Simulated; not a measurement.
Compressing YSe: a fit and a missing row

YSe, Fm-3m, a = 5.689 Å. The structure is a COD entry; whether it is the stable form wasn't checked. The program: PBEsol, PAW, 420 eV, Γ-centred 12×12×12 mesh on 2 atoms, Gaussian smearing 0.10 eV; no spin polarisation. Symmetry fixes shape and atoms, so the cell is only scaled; pressure is positive in compression.

```tsv
V (Å³/atom)	P (GPa)
20.253	14.74
20.944	10.11
21.634	?
22.325	2.85
23.015	0.01
23.706	-2.40
24.396	-4.46
25.317	-6.72
```

Problem. Take V0 = 23.015 Å³/atom, count pressures from its P0 = 0.01 GPa, fit the third-order Birch–Murnaghan form to the other rows, and predict the missing pressure.

Solution. With the Eulerian strain f = ½[(V0/V)^(2/3) − 1] and y = (P − P0)/[3f(1 + 2f)^(5/2)], the form is the line y = B0 + 1.5 B0 (B0′ − 4) f. Rows (f, y): 0.04448, 89.2; 0.03244, 88.7; 0.01025, 87.8; -0.00976, 86.5; -0.01905, 86.2; -0.03079, 85.4. Means f = 0.004595, y = 87.300; Σ(Δf)² = 0.004415, ΣΔfΔy = 0.2223; the slope is their ratio. y = 87.07 + 50.35 f GPa, so B0 = 87.1 GPa and B0′ = 4 + 2 × (50.35)/(3 × 87.07) = 4.39. At V = 21.634, f = 0.02106, y = 88.13 and P = 6.18 GPa. The run gave 6.19 GPa, so the fit is 0.01 GPa too low, within twice the rms miss on the fitted rows (0.009 GPa).

The cell has an odd number of electrons and ran without spin polarisation, so a magnetic or disproportionated state may lie lower.

Wall-clock times with 2 atoms in the input, where recorded: PBEsol single point (7 runs), 3.1 to 3.5 s each; PBEsol cell relaxation, 20 s. They ran on one thread of Arm Neoverse V1. Launch command: `dft run input.yaml --threads 1 --pin off --max-ram 2560MiB --backend cpu --events-out ev --progress --plain --runs-dir out`. Each time covers all that its run computed. The hosts were shared, and the program was a development build.
